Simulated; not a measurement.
The calculation used DFT PBE, scalar-relativistic, plane waves, PAW. All cells share a 420 eV cutoff and Γ-centred k meshes spaced about 0.3 Å⁻¹ or finer (0.25 for metals, 2π included). No spin polarisation.

A is a structure of Al2Cu on record, a cell as deposited in COD. B is the lowest cell that a search over 35 trial structures found, relaxed at this level.

A.

```
Al Cu
1.0
    -3.03350    3.03350    2.43850
     3.03350   -3.03350    2.43850
     3.03350    3.03350   -2.43850
Al Cu
4 2
Direct
  0.65810 0.15810 0.81620
  0.15810 0.34190 0.50000
  0.34190 0.84190 0.18380
  0.84190 0.65810 0.50000
  0.25000 0.25000 0.00000
  0.75000 0.75000 0.00000
```

B.

```
Al Cu
1.0
     0.00000    2.89155    2.89155
     2.89155    0.00000    2.89155
     2.89155    2.89155    0.00000
Al Cu
2 1
Direct
  0.25000 0.25000 0.25000
  0.75000 0.75000 0.75000
  0.50000 0.50000 0.50000
```

Question: Relax A in the same way. Is it the structure of B, and which is lower?

Answer: The two differ. A relaxes to I4/mcm (No. 140), 25 meV/atom higher than B; its volume changes by −0.4 % to 14.91 Å³/atom. The search had met this structure but ranked it below its leader. A cell on record that lies higher can be a polymorph of other temperatures or pressures, or show the functional's error.

The k mesh leaves some 4 meV/atom of noise in the energy of each metallic cell. Some candidate types were left out of the draw beforehand, so a known form may be missing.

Cost: of two of the runs behind this (PBE cell relaxation; inputs of 3 to 6 atoms), the shorter took 18 s of wall time and the longer 19 s, on one thread of AMD EPYC 9R45 (Zen 5). Launch command: `dft run input.yaml --threads 1 --pin off --max-ram 2560MiB --backend cpu --events-out ev --progress --plain --runs-dir out`. The hosts were shared, and the program was a development build.
